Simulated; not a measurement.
# Hf (P-1): further runs

One crystal, Hf, is run at these levels: PBE; tasks: relaxation of cell and atoms.

Everything below comes from runs of the program. Logs are shortened: lines on timing, memory, paths and dates and some standing lists are left out, and cuts for length are marked.

## 1. The cell of the first run

The typed cell holds 2 atoms: a = 3.140 Å, b = 3.140 Å, c = 4.440 Å, α = 90.00°, β = 90.00°, γ = 90.00°.

This isn't the form of Hf at room conditions, which is hcp.

## 2. Relaxation of cell and atoms, PBE, target pressure 10 GPa, at which the enthalpy is minimised (all atoms moved at random, sigma 0.1 Å a component)

File input.yaml:

```yaml
crystal:
  lattice:
    - [0.0, -2.22, -2.22]
    - [0.0, 2.22, -2.22]
    - [4.44, 0.0, 0.0]
  atoms:
    - { symbol: Hf, position: [0.51381984, 0.48086227, 0.50614217] }
    - { symbol: Hf, position: [0.98618016, 0.01913773, 0.99385783] }
hamiltonian:
  xc: pbe
  pseudopotentials: { kind: paw }
kpoints:
  mp_grid: { grid: [9, 9, 6] }
scf:
  occupations: { method: fermi_dirac, width: 0.05 }
output:
  forces: true
  stress: true
  eigenvalues: true
relax:
  f_tol: 0.01
  max_steps: 40
  cell: { stress_tol: 0.05, p_target: 10.0 }
```

Potentials or basis: built-in PAW.

Run with:

```bash
$ dft run input.yaml --threads 2 --pin off --max-ram 5632MiB --backend cpu --events-out ev --progress --plain --runs-dir out
```

The program printed:

```text
Warning: RAYON_NUM_THREADS=2 ignored (pool sized by the plan → 2); use --threads N
Engine: dft, aarch64-unknown-linux-gnu
Pseudopotentials: kind: paw
Pseudopotential: Hf, paw, valence charge 26, recommended cutoff 420 eV (normal), Hf.paw
Functional definition: PBE
  parameter kappa = 0.804
  parameter beta = 0.06672455060314922
  exchange = pbe_x(kappa = kappa, mu = beta*pi^2/3)
  correlation = pbe_c(beta = beta)
Crystal: 2 atoms, lattice volume = 43.764 Å³
Basis set: ecut = 420 eV, 855 PW (Γ), exchange–correlation on 48×48×60 points (8 copies of the dense FFT grid, shifted against one another)
Bands: 32, of which v1, the nominal top of the filled ones, is band 26 counted from 1 (25 counted from 0)
Symmetry: 2 space group operations
Space group: P-1 (ITA 2), of the structure as read, at distance tolerance 3.5e-5 Å
k-points: 244 of 486
Non-local potential: Hf, projectors of the file, l = 0: 3, l = 1: 2, l = 2: 2, l = 3: 3
PAW form: soft (Blöchl's): semilocal exchange-correlation on the pseudo side does not see the compensation charge
PAW one-centre angular grid: Hf, 590 points (default); XC on 64 Gauss nodes
Initial density: superposition of atomic densities (neutral atoms: chi_scale 0, normalization atom), corrected by the library's trained network
Initial wavefunctions: pseudopotential atomic-orbital guess
Functional: x = pbe(κ = 0.804, μ = 0.2195149727645171), c = pbe(β = 0.06672455060314922)
SCF iter   1: F=—  HF=-31442.533112 eV  |F-HF|=—  |Δ(HF+E_count)|=         —  Δρ=2.67e-3  dr2=1.85e-3  ethr=1.77e-3  ⟨swp⟩=5.0  Hψ=25949  notcnv=0  defer=1
preconditioner: auto → Kerker (q_TF=auto, 2.808 Å⁻¹)  [metal: Δε(μ)=0.002 eV  Ē_g=17.536 eV  σ=0.050 eV  W_gap=0.01  n_scr=14 (ndim 8)  ℏωp=38.9 eV  f_vac=0.000  D(μ)=3.29/eV (n_scr^D=36)]
SCF iter   2: F=—  HF=-31442.533325 eV  |F-HF|=—  |Δ(HF+E_count)|=   2.13e-4  Δρ=1.69e-3  dr2=7.90e-4  ethr=3.57e-6  ⟨swp⟩=2.1  Hψ=12898  notcnv=0  defer=1
SCF iter   3: F=—  HF=-31442.533470 eV  |F-HF|=—  |Δ(HF+E_count)|=   1.45e-4  Δρ=3.13e-4  dr2=4.29e-5  ethr=1.52e-6  ⟨swp⟩=3.0  Hψ=14258  notcnv=0  defer=1
SCF iter   4: F=—  HF=-31442.533450 eV  |F-HF|=—  |Δ(HF+E_count)|=   1.99e-5  Δρ=1.84e-4  dr2=9.51e-6  ethr=8.25e-8  ⟨swp⟩=2.0  Hψ=14094  notcnv=0  defer=1
SCF iter   5: F=—  HF=-31442.533449 eV  |F-HF|=—  |Δ(HF+E_count)|=   7.46e-7  Δρ=4.78e-5  dr2=5.00e-7  ethr=1.83e-8  ⟨swp⟩=2.9  Hψ=14159  notcnv=0  defer=1
SCF iter   6: F=-31442.533450 eV  HF=-31442.533450 eV  |F-HF|=1.79e-8  |Δ(HF+E_count)|=   5.48e-7  Δρ=1.61e-5  dr2=7.54e-8  ethr=1.92e-10  ⟨swp⟩=7.1  Hψ=38815  notcnv=0
SCF 1 converged in 6 iterations: F = -31442.533450 eV  dr2 = 7.54e-8
relax step   1: F+E_penalty+E_count = -31442.53344982 eV  Δ(F+E_penalty+E_count) = +0.000e0 eV  max|allowed force component| = 4.657e-1 eV/Å  Δτ_max = 0.0000 Å  P = +3.733 GPa  Ω = 43.764 Å³  (6 SCF iters, dr2 threshold 1.00e-7 eV, accepted)
Crystal: 2 atoms, lattice volume = 38.409 Å³
Basis set: ecut = 420 eV, 731 PW (Γ), exchange–correlation on 48×48×60 points (8 copies of the dense FFT grid, shifted against one another)
Initial density: handed on by an earlier stage of this run
Initial wavefunctions: those handed on with the density
iter 1 solved again at ethr=2.70e-4 eV; its pass at ethr=3.10e-3 eV (dr2=1.41e-1 eV) is discarded
SCF iter   1: F=—  HF=-31442.183226 eV  |F-HF|=—  |Δ(HF+E_count)|=         —  Δρ=1.38e-2  dr2=1.42e-1  ethr=2.70e-4  ⟨swp⟩=1.1  Hψ=39214  notcnv=0
preconditioner: auto → Kerker (q_TF=auto, 2.870 Å⁻¹)  [metal: Δε(μ)=0.001 eV  Ē_g=17.598 eV  σ=0.050 eV  W_gap=0.00  n_scr=14 (ndim 8)  ℏωp=41.5 eV  f_vac=0.000  D(μ)=2.70/eV (n_scr^D=28)]
SCF iter   2: F=—  HF=-31442.163185 eV  |F-HF|=—  |Δ(HF+E_count)|=   2.00e-2  Δρ=8.22e-3  dr2=5.67e-2  ethr=2.70e-4  ⟨swp⟩=2.0  Hψ=9108  notcnv=0
SCF iter   3: F=—  HF=-31442.156144 eV  |F-HF|=—  |Δ(HF+E_count)|=   7.04e-3  Δρ=2.16e-3  dr2=2.14e-3  ethr=1.09e-4  ⟨swp⟩=2.0  Hψ=13752  notcnv=0
SCF iter   4: F=—  HF=-31442.151247 eV  |F-HF|=—  |Δ(HF+E_count)|=   4.90e-3  Δρ=1.03e-3  dr2=2.22e-4  ethr=4.11e-6  ⟨swp⟩=2.1  Hψ=14352  notcnv=0
SCF iter   5: F=—  HF=-31442.151136 eV  |F-HF|=—  |Δ(HF+E_count)|=   1.11e-4  Δρ=1.68e-4  dr2=1.09e-5  ethr=4.26e-7  ⟨swp⟩=2.0  Hψ=14258  notcnv=0
SCF iter   6: F=—  HF=-31442.151149 eV  |F-HF|=—  |Δ(HF+E_count)|=   1.38e-5  Δρ=7.93e-5  dr2=2.10e-6  ethr=2.10e-8  ⟨swp⟩=2.0  Hψ=14165  notcnv=0
[... 41 lines left out ...]
preconditioner: auto → Kerker (q_TF=auto, 2.833 Å⁻¹)  [metal: Δε(μ)=0.000 eV  Ē_g=17.588 eV  σ=0.050 eV  W_gap=0.00  n_scr=14 (ndim 8)  ℏωp=39.9 eV  f_vac=0.000  D(μ)=3.55/eV (n_scr^D=36)]
SCF iter   2: F=—  HF=-31442.482868 eV  |F-HF|=—  |Δ(HF+E_count)|=   1.37e-5  Δρ=3.36e-5  dr2=2.73e-7  ethr=1.15e-9  ⟨swp⟩=2.2  Hψ=13735  notcnv=0
SCF iter   3: F=—  HF=-31442.482868 eV  |F-HF|=—  |Δ(HF+E_count)|=   7.98e-8  Δρ=1.16e-5  dr2=4.24e-8  ethr=5.26e-10  ⟨swp⟩=2.0  Hψ=11250  notcnv=0
SCF iter   4: F=-31442.482868 eV  HF=-31442.482868 eV  |F-HF|=6.77e-10  |Δ(HF+E_count)|=   2.95e-8  Δρ=3.88e-6  dr2=2.61e-9  ethr=3.36e-11  ⟨swp⟩=5.1  Hψ=31089  notcnv=0
SCF 6 converged in 4 iterations: F = -31442.482868 eV  dr2 = 2.61e-9
relax step   6: F+E_penalty+E_count = -31442.48286816 eV  Δ(F+E_penalty+E_count) = +8.954e-4 eV  max|allowed force component| = 3.925e-5 eV/Å  Δτ_max = 0.0000 Å  P = +9.996 GPa  Ω = 41.512 Å³  energy of the carried Pulay correction = +6.640e-4 eV  (4 SCF iters, dr2 threshold 1.75e-8 eV, accepted)
Initial wavefunctions: pseudopotential atomic-orbital guess (no wavefunctions were taken with the density)
iter 1 solved again at ethr=4.46e-9 eV; its pass at ethr=3.10e-3 eV (dr2=2.32e-6 eV) is discarded
SCF iter   1: F=—  HF=-31442.482215 eV  |F-HF|=—  |Δ(HF+E_count)|=         —  Δρ=6.59e-5  dr2=2.41e-7  ethr=4.46e-9  ⟨swp⟩=3.5  Hψ=49674  notcnv=0
preconditioner: auto → Kerker (q_TF=auto, 2.833 Å⁻¹)  [metal: Δε(μ)=0.001 eV  Ē_g=17.589 eV  σ=0.050 eV  W_gap=0.00  n_scr=14 (ndim 8)  ℏωp=39.9 eV  f_vac=0.000  D(μ)=3.55/eV (n_scr^D=36)]
SCF iter   2: F=—  HF=-31442.482228 eV  |F-HF|=—  |Δ(HF+E_count)|=   1.26e-5  Δρ=4.92e-5  dr2=4.63e-7  ethr=4.63e-10  ⟨swp⟩=3.0  Hψ=17314  notcnv=0
SCF iter   3: F=—  HF=-31442.482228 eV  |F-HF|=—  |Δ(HF+E_count)|=   6.28e-8  Δρ=2.79e-5  dr2=1.16e-7  ethr=4.63e-10  ⟨swp⟩=2.0  Hψ=13704  notcnv=0
SCF iter   4: F=—  HF=-31442.482228 eV  |F-HF|=—  |Δ(HF+E_count)|=   4.90e-8  Δρ=3.41e-6  dr2=2.42e-9  ethr=2.23e-10  ⟨swp⟩=3.0  Hψ=14288  notcnv=0
SCF iter   5: F=—  HF=-31442.482228 eV  |F-HF|=—  |Δ(HF+E_count)|=  8.33e-10  Δρ=7.70e-7  dr2=5.49e-11  ethr=4.66e-12  ⟨swp⟩=2.0  Hψ=14207  notcnv=0
SCF iter   6: F=-31442.482228 eV  HF=-31442.482228 eV  |F-HF|=3.64e-12  |Δ(HF+E_count)|=  3.64e-12  Δρ=1.18e-7  dr2=2.82e-12  ethr=1.00e-12  ⟨swp⟩=6.1  Hψ=38918  notcnv=0
SCF 7 converged in 6 iterations: F = -31442.482228 eV  dr2 = 2.82e-12
relax step   7: F+E_penalty+E_count = -31442.48222784 eV  Δ(F+E_penalty+E_count) = +6.403e-4 eV  max|allowed force component| = 3.774e-5 eV/Å  Δτ_max = 0.0000 Å  P = +9.990 GPa  Ω = 41.512 Å³  stress off target by 1.58e-2 GPa  SCF on the basis re-selected at this cell (its energy is not comparable with the rows above)  (6 SCF iters)
basis re-selected at this cell: Δ(F+E_penalty+E_count) = +6.403e-4 eV, ΔP = -0.006 GPa vs the last step (what re-selecting the basis moved, of the pressure what is left beyond the Pulay correction that the steps carried, after the strain that the cell walked since its last selection, with what the two solves' SCF thresholds leave and, on support functions, any second-order correction that the steps lacked; it is no measure of the basis error at this ecutwfc). This SCF's stress stands 1.58e-2 GPa from its target on what of the cell is left free (relax.cell.stress_tol is 5.00e-2 GPa) and its largest allowed force component is 3.77e-5 eV/Å (relax.f_tol is 1.00e-2 eV/Å): within both
SCF converged after 6 iterations
Free energy (F): -31442.482228 eV
Harris-Foulkes:  -31442.482228 eV  (|F-HF|=3.64e-12)
Internal energy: -31442.454155 eV  (E = F + TS)
E sigma→0 (E₀):  -31442.468191 eV
Entropy (-TS):   -0.028073 eV (-14.037 meV/atom)
Fermi energy:    21.446463 eV
--- Per-component energies (eV) ---
  E_band       = 168.576920
  E_kinetic    = 855.052845
  E_local      = -9735.674780  (includes V_loc(G=0)·N_el)
  E_nonlocal   = -2488.011788
  E_hartree    = 4616.108540
  E_xc         = -602.544551
  E_vxc        = -535.484647  (∫ρ·V_xc dr)
  E_paw        = -13857.103440  (= ΣΔE_a)
  E_vpaw       = 2840.478228  (= ΣTr[D̂ρ^β])
  E_aug_tail   = -0.000002  (compensation charges beyond the density's cutoff)
  E_ewald      = -10230.280979
  E_smearing   = -0.028073  (= −TS)
  E_closure    = -0.000000  (closes the sum)
  Σ components = -31442.482228   (vs F -31442.482228, Δ=0.00e0)
--- Forces (eV/Å), atoms counted from 1 ---
  atom   1  Hf    -0.00003774     0.00000277     0.00000009
  atom   2  Hf     0.00003774    -0.00000277    -0.00000009
  max |Σ_I F_I| component: 0.00e0 eV/Å
--- Stress (GPa, compression-positive) ---
        9.988127      -0.000854       0.000068
       -0.000854       9.995950       0.003985
        0.000068       0.003985       9.985596
  P = ⅓ Tr σ = 9.9899 GPa (99.899 kbar)
--- Band table (eV; the first three rows and the last of 244) ---
  k-point 0: bands = ["-40.1255", "-40.0045", "-9.2994", "-8.7179", "-8.7172", "-8.3246", "-8.3245", "-8.3211", "9.9174", "9.9476", "9.9489", "9.9490", "9.9520", "9.9735", "9.9735", "9.9821", "10.0002", "10.0003", "10.0223", "10.0392", "10.0392", "10.0410", "13.9689", "17.8566", "18.9653", "22.7670", "22.7717", "22.9803", "24.5751", "25.7424", "26.0621", "28.2516"]
  k-point 1: bands = ["-40.1174", "-40.0127", "-9.2418", "-8.6922", "-8.6915", "-8.3958", "-8.3516", "-8.3515", "9.9235", "9.9524", "9.9525", "9.9525", "9.9536", "9.9774", "9.9774", "9.9781", "9.9970", "9.9970", "10.0142", "10.0343", "10.0343", "10.0345", "14.3293", "17.9217", "19.1512", "22.5488", "22.9774", "22.9817", "23.7773", "25.5488", "25.8794", "27.7370"]
  k-point 2: bands = ["-40.0953", "-40.0348", "-9.0793", "-8.6215", "-8.6209", "-8.5923", "-8.4248", "-8.4247", "9.9408", "9.9545", "9.9621", "9.9621", "9.9688", "9.9702", "9.9862", "9.9863", "9.9899", "9.9900", "9.9930", "10.0169", "10.0212", "10.0212", "15.3311", "17.7329", "19.6940", "21.5791", "22.7614", "23.6051", "23.6081", "24.3034", "26.0478", "26.0493"]
  k-point 243: bands = ["-40.0440", "-40.0269", "-9.1863", "-9.1223", "-8.7334", "-8.6005", "-8.5379", "-8.4878", "9.9403", "9.9456", "9.9511", "9.9589", "9.9616", "9.9700", "9.9861", "9.9924", "9.9997", "10.0019", "10.0027", "10.0124", "10.0150", "10.0233", "17.9042", "18.8898", "20.5956", "20.8705", "21.6407", "21.9300", "23.7489", "23.9412", "26.3846", "27.1085"]
--- Relaxed structure (6 steps of the walk, 5 accepted, 1 SCFs on fresh bases) ---
  F+E_penalty+E_count = -31442.48222784 eV   max|allowed force component| = 3.774e-5 eV/Å   (the final SCF, on the basis selected at the relaxed cell)
  cell:  # Å, volume = 41.5122 Å³
    - [-1.1314081380578436e-5, -2.193632681224687, -2.1944562196292994]
    - [1.3298213566052916e-5, 2.1937664068523186, -2.194589945256931]
    - [4.311503580255289, 2.4612294946631352e-5, -1.9841321854744807e-6]
  atoms:
    - { symbol: Hf, position: [0.5000000980508511, 0.4999999079987428, 0.5000006487924592] }
    - { symbol: Hf, position: [0.9999999019491488, 9.20012573346618e-8, 0.9999993512075405] }
```

It took 65 s on 2 threads of Arm Neoverse V1, shared host; peak memory 0.53 GiB.

What came out:

```
Free energy                                            : -31442.4822 eV
Relaxed volume                                         : 20.76 Å³/atom
Relaxed cell                                           : a = 3.103 Å, b = 3.103 Å, c = 4.312 Å, α = 90.00°, β = 90.00°, γ = 89.98°
Space group after relaxing (to 0.05 Å)                 : I4/mmm (No. 139)
Energy change on relaxing (the enthalpy is what falls) : +25.6 meV/atom
Ionic steps                                            : 6
Pressure after relaxing                                : 10.0 GPa
Band gap on the k mesh                                 : none (metal or under the smearing width)
```

Step by step:
```
step  energy change (eV)  largest force (eV/Å)  volume (Å³)
   1              0.0000                0.5703        43.76
   2              0.0633                0.0108        41.32
   3              0.0519                0.0010        41.50
   4              0.0497                0.0000        41.53
   5              0.0506                0.0000        41.51
   6              0.0512                0.0000        41.51
```

Final structure:
```
Hf
1.0
    -0.00001   -2.19363   -2.19446
     0.00001    2.19377   -2.19459
     4.31150    0.00002    0.00000
Hf
2
Direct
  0.50000 0.50000 0.50000
  0.00000 0.00000 0.00000
```

Levels at points of the mesh, in eV from the Fermi level:
```csv
k point,band 22,band 23,band 24,band 25,band 26,band 27,band 28,band 29,band 30,band 31
"(0.00, 0.00, 0.00)",-11.41,-7.48,-3.59,-2.48,1.32,1.33,1.53,3.13,4.30,4.62
"(0.00, 0.00, -0.50)",-11.44,-4.76,-4.76,-0.90,-0.90,1.62,1.62,3.19,3.19,3.19
```

Caveat: the plane-wave basis is chosen anew once the cell has moved, so the energies of steps on either side of that aren't comparable. Spin-orbit coupling is left out, which matters for the levels of Hf.

## 3. Relaxation of cell and atoms, PBE, target pressure 20 GPa, at which the enthalpy is minimised (all atoms moved at random, sigma 0.1 Å a component)

Edit input.yaml of step 2 so:

```diff
@@ -19,2 +19,6 @@
   eigenvalues: true
+  write_density: true
+  write_potential: true
+  elf: true
+  volumetric_format: npy
 relax:
@@ -22,2 +26,2 @@
   max_steps: 40
-  cell: { stress_tol: 0.05, p_target: 10.0 }
+  cell: { stress_tol: 0.05, p_target: 20.0 }
```

Potentials or basis: built-in PAW.

Run with:

```bash
$ dft run input.yaml --threads 2 --pin off --max-ram 5632MiB --backend cpu --events-out ev --progress --plain --runs-dir out
```

It took 59 s on 2 threads of Arm Neoverse V1, shared host; peak memory 0.54 GiB.

The run converged. Its results:

* Free energy: -31442.2240 eV
* Relaxed volume: 19.36 Å³/atom
* Relaxed cell: a = 3.013 Å, b = 3.013 Å, c = 4.264 Å, α = 90.00°, β = 90.00°, γ = 90.06°
* Space group after relaxing (to 0.05 Å): Fm-3m (No. 225)
* Energy change on relaxing (the enthalpy is what falls): +154.7 meV/atom
* Ionic steps: 6
* Pressure after relaxing: 20.0 GPa
* Largest force after relaxing: 0.003 eV/Å
* Band gap on the k mesh: none (metal or under the smearing width)

Forces in eV/Å, atoms in the order of the input:
```
Hf   0.002 -0.003  0.000
Hf  -0.002  0.003  0.000
```

The path:
| step | energy change (eV) | largest force (eV/Å) | volume (Å³) |
| --- | --- | --- | --- |
| 1 | 0.0000 | 0.5703 | 43.76 |
| 2 | 0.4066 | 0.1516 | 37.99 |
| 3 | 0.3089 | 0.0041 | 38.71 |
| 4 | 0.3086 | 0.0011 | 38.71 |
| 5 | 0.3081 | 0.0035 | 38.71 |
| 6 | 0.3094 | 0.0035 | 38.71 |

Final structure:
```
Hf
1.0
    -0.00013   -2.13161   -2.12951
     0.00010    2.13157   -2.12946
     4.26428    0.00023    0.00003
Hf
2
Direct
  0.49989 0.50008 0.49997
  0.00011 0.99992 0.00003
```

Levels at points of the mesh, in eV from the Fermi level:
| k point | band 24 | band 25 | band 26 | band 27 | band 28 | band 29 |
| --- | --- | --- | --- | --- | --- | --- |
| (0.00, 0.00, 0.00) | -3.95 | -2.74 | 1.39 | 1.40 | 1.41 | 3.39 |
| (0.00, 0.00, -0.50) | -4.87 | -1.12 | -1.11 | 1.51 | 1.52 | 3.47 |

Caveat: the plane-wave basis is chosen anew once the cell has moved, so the energies of steps on either side of that aren't comparable.

## 4. Relaxation of cell and atoms, PBE, target pressure 30 GPa, at which the enthalpy is minimised (all atoms moved at random, sigma 0.1 Å a component)

Edit input.yaml of step 3 so:

```diff
@@ -19,6 +19,2 @@
   eigenvalues: true
-  write_density: true
-  write_potential: true
-  elf: true
-  volumetric_format: npy
 relax:
@@ -26,2 +22,2 @@
   max_steps: 40
-  cell: { stress_tol: 0.05, p_target: 20.0 }
+  cell: { stress_tol: 0.05, p_target: 30.0 }
```

Run with:

```bash
$ dft run input.yaml --threads 2 --pin off --max-ram 5632MiB --backend cpu --events-out ev --progress --plain --runs-dir out
```

Wall time 78 s (2 threads of Arm Neoverse V1, shared host); peak memory 0.54 GiB.

It converged, with:

```yaml
Free_energy: -31441.8931 eV
Relaxed_volume: 18.29 Å³/atom
Relaxed_cell: a = 2.949 Å, b = 2.949 Å, c = 4.207 Å, α = 90.00°, β = 90.00°, γ = 90.00°
Space_group_after_relaxing_to_0.05_Å: Fm-3m (No. 225)
Energy_change_on_relaxing_the_enthalpy_is_what_falls: +320.2 meV/atom
Ionic_steps: 9
Pressure_after_relaxing: 30.0 GPa
Band_gap_on_the_k_mesh: none (metal or under the smearing width)
```

Step by step:
```
step  energy change (eV)  largest force (eV/Å)  volume (Å³)
   1              0.0000                0.5703        43.76
   2              0.4286                0.2368        37.88
   3              0.6399                0.0097        36.57
   4              0.6384                0.0032        36.57
   5              0.6365                0.0049        36.58
   6              0.6378                0.0001        36.58
   7              0.6395                0.0001        36.58
   8              0.6403                0.0001        36.57
   9              0.6403                0.0001        36.57
```

Final structure:
```
CELL_PARAMETERS angstrom
0.00000 -2.08494 -2.08489
0.00000 2.08494 -2.08489
4.20661 0.00000 0.00000
ATOMIC_POSITIONS crystal
Hf 0.50000 0.50000 0.50000
Hf 0.00000 0.00000 0.00000
```

Levels at points of the mesh, in eV from the Fermi level:
```
            k point  band 23  band 24  band 25  band 26  band 27  band 28  band 29  band 30
 (0.00, 0.00, 0.00)    -7.87    -4.27    -3.00     1.30     1.42     1.42     3.72     4.87
(0.00, 0.00, -0.50)    -4.93    -4.93    -1.31    -1.31     1.46     1.46     3.66     3.66
```

Caveat: the volume moved by over 15 %; the plane-wave basis is chosen anew once the cell has moved, so the energies of steps on either side of that aren't comparable. The run has no spin-orbit coupling, so splittings on Hf are missing.

## 5. Summary

```csv
cell,target pressure (GPa),gap on the mesh (eV),pressure (GPa)
"relaxed to 10 GPa from: all atoms moved at random, sigma 0.1 Å a component",10,none,10.0
"relaxed to 20 GPa from: all atoms moved at random, sigma 0.1 Å a component",20,none,20.0
"relaxed to 30 GPa from: all atoms moved at random, sigma 0.1 Å a component",30,none,30.0
```

Alike in all rows: task relaxation of cell and atoms; level PBE; potentials or basis built-in PAW; no spin polarisation; k mesh 9 × 9 × 6; cutoff (eV) 420; smearing fermi-dirac 0.05 eV.

Caveats: the plane-wave basis is chosen anew once the cell has moved, so the energies of steps on either side of that aren't comparable; the volume moved by over 15 % (some runs).

Absolute energies hang on the potentials; compare differences alone.
